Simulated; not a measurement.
A 5-atom cell of SrCd2Sb2 started from a crystallographic database, relaxed with r2SCAN. The symmetry is P-3m1 (No. 164, trigonal); conventional cell a = 4.752 Å, c = 7.876 Å, 30.80 Å³ an atom. Sr is surrounded by 6 Sb at 3.38 Å; Cd is surrounded by 4 Sb at 2.89–2.99 Å; Sb is surrounded by 4 Cd at 2.89–2.99 Å and 3 Sr at 3.38 Å.

```cif
data_structure
_symmetry_space_group_name_H-M 'P-3m1'
_symmetry_Int_Tables_number 164
_cell_length_a 4.7515
_cell_length_b 4.7515
_cell_length_c 7.8756
_cell_angle_alpha 90.000
_cell_angle_beta 90.000
_cell_angle_gamma 120.000
_cell_volume 153.99
loop_
_atom_site_label
_atom_site_type_symbol
_atom_site_symmetry_multiplicity
_atom_site_Wyckoff_symbol
_atom_site_fract_x
_atom_site_fract_y
_atom_site_fract_z
_atom_site_occupancy
Sr1 Sr 1 a 0.00000 0.00000 0.00000 1
Cd1 Cd 2 d 0.33333 0.66667 0.63134 1
Sb1 Sb 2 d 0.33333 0.66667 0.25164 1
```

5 runs of a PAW code on this cell differ in the functional (and in the settings that go with it). Levels are in eV from each run's valence top; v1 is the last filled band, c1 the first empty one.

Run A, mean stress -0.1 GPa (compression positive):

| point | v5 | v3 | v1 | c1 | c2 | c3 |
| --- | --- | --- | --- | --- | --- | --- |
| Γ | -1.37 | -0.10 | 0.00 | 1.18 | 1.76 | 3.15 |
| M | -4.56 | -2.26 | -1.44 | 1.59 | 3.31 | 3.56 |
| K | -4.89 | -2.40 | -2.13 | 3.21 | 3.78 | 3.78 |

Run B, mean stress 0.0 GPa (compression positive):

| point | v5 | v3 | v1 | c1 | c2 | c3 |
| --- | --- | --- | --- | --- | --- | --- |
| Γ | -1.33 | -0.10 | 0.00 | 0.62 | 1.20 | 2.54 |
| M | -4.44 | -2.20 | -1.38 | 1.00 | 2.69 | 2.93 |
| K | -4.76 | -2.32 | -2.04 | 2.61 | 3.14 | 3.14 |

Run C, mean stress 0.0 GPa (compression positive):

| point | v5 | v3 | v1 | c1 | c2 | c3 |
| --- | --- | --- | --- | --- | --- | --- |
| Γ | -1.24 | -0.14 | 0.00 | 0.39 | 1.06 | 2.28 |
| M | -4.16 | -2.06 | -1.30 | 0.79 | 2.47 | 2.65 |
| K | -4.48 | -2.16 | -1.89 | 2.46 | 2.77 | 2.77 |

Run D, mean stress -3.2 GPa (compression positive):

| point | v5 | v3 | v1 | c1 | c2 | c3 |
| --- | --- | --- | --- | --- | --- | --- |
| Γ | -1.24 | -0.37 | 0.00 | 0.13 | 0.35 | 1.87 |
| M | -4.18 | -2.01 | -1.30 | 0.40 | 2.02 | 2.23 |
| K | -4.49 | -2.13 | -1.84 | 2.02 | 2.30 | 2.30 |

Run E, mean stress +0.9 GPa (compression positive):

| point | v5 | v3 | v1 | c1 | c2 | c3 |
| --- | --- | --- | --- | --- | --- | --- |
| Γ | -1.24 | -0.26 | 0.00 | 0.18 | 0.54 | 1.93 |
| M | -4.12 | -2.01 | -1.29 | 0.50 | 2.10 | 2.31 |
| K | -4.42 | -2.13 | -1.84 | 2.10 | 2.39 | 2.39 |

Question: Match the runs to LDA, PBE, r2SCAN, HSE06, PBE0.

Answer: A is PBE0, B is HSE06, C is r2SCAN, D is LDA, E is PBE. In order of the gap: LDA none (overlap 0.17), PBE none (overlap 0.02), r2SCAN 0.34, HSE06 0.59, PBE0 1.15 eV.

Spin-unpolarised throughout; all numbers are computed.

No spin-orbit coupling is included; it can move band edges with weight on the heavy atoms by tenths of an eV.

The stress of a hybrid is loosely converged in these runs.

Where bands overlap, v1 and c1 are numbered by the electron count and aren't everywhere filled or empty.

Overlapping bands make a metal at that level, for which these meshes are coarse; small forces, stresses and energy differences are uncertain. A small overlap in a semilocal functional can be an artefact that a hybrid or GW lifts.

The meshes of the hybrids are coarse, so their gaps aren't converged to the digits shown.
